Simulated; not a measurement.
**TlF**

Method: r²SCAN, scalar-relativistic; no spin polarisation; PAW, 500 eV, 8×8×8 k-mesh, Gaussian smearing of 0.05 eV. The datasets are the program's generated set soft_2.

```cif
data_structure
_symmetry_space_group_name_H-M 'P 1'
_symmetry_Int_Tables_number 1
_cell_length_a 3.9404
_cell_length_b 3.9351
_cell_length_c 3.9326
_cell_angle_alpha 60.110
_cell_angle_beta 59.977
_cell_angle_gamma 59.914
_cell_volume 43.12
loop_
_atom_site_label
_atom_site_type_symbol
_atom_site_fract_x
_atom_site_fract_y
_atom_site_fract_z
_atom_site_occupancy
Tl1 Tl 0.00000 0.00000 0.00000 1
F1 F 0.50000 0.50000 0.50000 1
```

The chain of runs began from a cell as deposited in COD, expanded in volume. The relaxation changed the space group from Fmmm to I4/mmm (read at 0.02 Å), so the results may not describe the measured structure. At a tolerance of 0.15 Å the relaxed cell reads as Fm-3m. The database's entry of this formula in the relaxed cell's space group, I4/mmm, not the entry of the start, has axes of 3.804 × 3.804 × 6.120 Å and 22.14 Å³/atom (1970), the relaxed one 3.940 × 3.940 × 5.554 Å and 21.56.

Task: Which orbitals make up the states within about 0.6 eV of each band edge?

Result: Valence edge: F 2p 53 %, Tl 6s 44 %. Conduction edge: Tl 6p 87 %. Shares are among the projected shells; the gap is 2.38 eV.

Density of states (tetrahedra, averaged over 0.4 eV; states/eV per cell of 2 atoms; energy in eV from the Fermi level; projections on Löwdin-orthogonalised atomic orbitals, summed over sites):

| E | total | F 2p | Tl 6p | Tl 6s | F 2s | Tl 5d |
| --- | --- | --- | --- | --- | --- | --- |
| -5.65 | 1.24 | 0.56 | 0.14 | 0.52 | 0.01 | 0.01 |
| -5.25 | 0.74 | 0.39 | 0.08 | 0.26 | 0.00 | 0.00 |
| -4.85 | 0.18 | 0.12 | 0.03 | 0.03 | 0.00 | 0.00 |
| -4.45 | 1.68 | 1.40 | 0.22 | 0.05 | 0.00 | 0.01 |
| -4.05 | 5.30 | 4.87 | 0.33 | 0.04 | 0.00 | 0.04 |
| -3.65 | 3.05 | 2.92 | 0.06 | 0.01 | 0.00 | 0.04 |
| -3.25 | 0.24 | 0.15 | 0.01 | 0.07 | 0.00 | 0.00 |
| -2.85 | 0.57 | 0.32 | 0.03 | 0.20 | 0.01 | 0.00 |
| -2.45 | 1.14 | 0.62 | 0.06 | 0.44 | 0.01 | 0.00 |
| -2.05 | 1.56 | 0.80 | 0.06 | 0.68 | 0.01 | 0.00 |
| -1.65 | 1.27 | 0.66 | 0.03 | 0.56 | 0.00 | 0.00 |
| -1.25 | 0.17 | 0.09 | 0.00 | 0.07 | 0.00 | 0.00 |
| -0.85 | 0.00 | 0.00 | 0.00 | 0.00 | 0.00 | 0.00 |
| -0.45 | 0.00 | 0.00 | 0.00 | 0.00 | 0.00 | 0.00 |
| -0.05 | 0.00 | 0.00 | 0.00 | 0.00 | 0.00 | 0.00 |
| 0.35 | 0.00 | 0.00 | 0.00 | 0.00 | 0.00 | 0.00 |
| 0.75 | 0.00 | 0.00 | 0.00 | 0.00 | 0.00 | 0.00 |
| 1.15 | 0.01 | 0.00 | 0.01 | 0.00 | 0.00 | 0.00 |
| 1.55 | 0.15 | 0.00 | 0.13 | 0.00 | 0.01 | 0.00 |
| 1.95 | 0.30 | 0.01 | 0.24 | 0.01 | 0.02 | 0.00 |
| 2.35 | 0.49 | 0.03 | 0.39 | 0.03 | 0.02 | 0.00 |
| 2.75 | 0.86 | 0.06 | 0.68 | 0.06 | 0.04 | 0.00 |
| 3.15 | 1.63 | 0.21 | 1.24 | 0.10 | 0.04 | 0.00 |
| 3.55 | 0.60 | 0.06 | 0.44 | 0.07 | 0.01 | 0.00 |
| 3.95 | 0.51 | 0.04 | 0.38 | 0.05 | 0.01 | 0.00 |
| 4.35 | 0.80 | 0.08 | 0.64 | 0.04 | 0.01 | 0.00 |
| 4.75 | 0.83 | 0.07 | 0.69 | 0.04 | 0.01 | 0.00 |
| 5.15 | 0.83 | 0.06 | 0.69 | 0.03 | 0.00 | 0.00 |

The valence edge mixes anion p with metal states, so the bond is partly covalent and the gap isn't a plain transfer from F to Tl.

Kohn–Sham gaps of semilocal functionals lie under measured ones, often by a third or more. Spin–orbit coupling, which matters for such heavy elements, is left out.

The r2SCAN single point behind this (2 atoms in its input) took 6.4 s (wall time) on 4 threads of AMD EPYC 9R45 (Zen 5), with a peak memory of 0.59 GiB. The command was `dft run input.yaml --threads 4 --pin off --max-ram 7168MiB --backend cpu --events-out ev --progress --plain --runs-dir out`. The host was shared with other jobs. The program was a development build.
